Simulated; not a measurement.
# Gd2BiO2 under changes of volume

One of the cells (20.859 Å³/atom); the others are scaled copies at fixed shape and fractional positions:

```
CELL_PARAMETERS angstrom
-1.95600 1.95600 6.81516
1.95600 -1.95600 6.81516
1.95600 1.95600 -6.81516
ATOMIC_POSITIONS crystal
Bi 0.00000 0.00000 0.00000
Gd 0.33363 0.33363 0.00000
Gd 0.66637 0.66637 0.00000
O 0.25000 0.75000 0.50000
O 0.75000 0.25000 0.50000
```

The cell is a database's computed one.

- Program: an electronic-structure code
- Functional: PBE
- Potentials or basis: built-in PAW
- Cutoff: 420 eV (not typed: the program's choice for these potentials)
- k mesh: 10 × 10 × 10
- Occupations: fermi-dirac, width 0.05 eV
- Spin: collinear spin, ferromagnetic start
- Starting moments: [0.0, 7.0, 7.0, 0.0, 0.0] μB

```tsv
volume (Å³/atom)	energy over the lowest point (meV/atom)	pressure (GPa)	largest force (eV/Å)
19.608	?	?	?
20.025	17.72	5.6	0.606
20.442	6.29	3.3	0.307
20.859	0.57	1.2	0.030
21.277	0.00	-0.7	0.226
21.694	4.07	-2.4	0.464
22.111	12.33	-3.9	0.685
```

Q: What does the run at 19.608 Å³/atom give?

A: Energy over the lowest point 35.48 meV/atom; pressure 8.1 GPa; largest force 0.929 eV/Å.

Worked out: A Birch-Murnaghan fit of order 3 (a polynomial in V^(-2/3)) to the other rows has its minimum at 21.12 Å³/atom with B0 = V·E''(V) = 94 GPa and B' = 4.2 at fixed shape and positions, which overstates the stiffness. It gives 35.49 meV/atom at 19.608 Å³/atom, against the run's 35.48, and -dE/dV = 8.1 GPa, against 8.1.

Energies are extrapolated to zero smearing.

Caveats: without U or exact exchange the f levels are misplaced, which can shift volumes.

Cost: 7 timed runs behind this (PBE single point; inputs of 5 atoms) needed 51 to 76 s of wall time each (median 55 s), on 2 threads of Arm Neoverse V1. Launch command: `dft run input.yaml --threads 2 --pin off --max-ram 5120MiB --backend cpu --events-out ev --progress --plain --runs-dir out`. The hosts were shared with other jobs. The program was a development build.
